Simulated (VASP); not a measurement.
The system is YSb.

```
Sb Y
1.0
     0.00000    3.09500    3.09500
     3.09500    0.00000    3.09500
     3.09500    3.09500    0.00000
Sb Y
1 1
Cartesian
  0.0000 0.0000 0.0000
  3.0950 3.0950 3.0950
```

Base run:

| Item | Value |
| --- | --- |
| Program | VASP 6.6.1 |
| Functional | SCAN |
| Potentials or basis | VASP PAW PBE potentials, release 64 (Sb, Y_sv) |
| Cutoff | 520 eV |
| k mesh | 8 × 8 × 8 |
| Occupations | fermi-dirac, width 0.05 eV |
| Spin | no spin polarisation |

Its results: pressure 0.0 GPa.

Question: The run is repeated on the same cell with these changes: functional from SCAN to PBE; occupations from fermi-dirac, width 0.05 eV to gaussian, width 0.028 eV. What comes out?

Answer: Pressure 0.5 GPa.

Caveats: the PAW data sets were made with another functional, which shifts forces and pressure a little (some runs).

Of two timed runs behind this (inputs of 2 atoms), the shorter took 36 s of wall time and the longer 5.4 min, on one MPI rank of Intel Xeon 6975P-C (Granite Rapids) or Intel Xeon Platinum 8488C (Sapphire Rapids). The hosts were shared with other jobs.
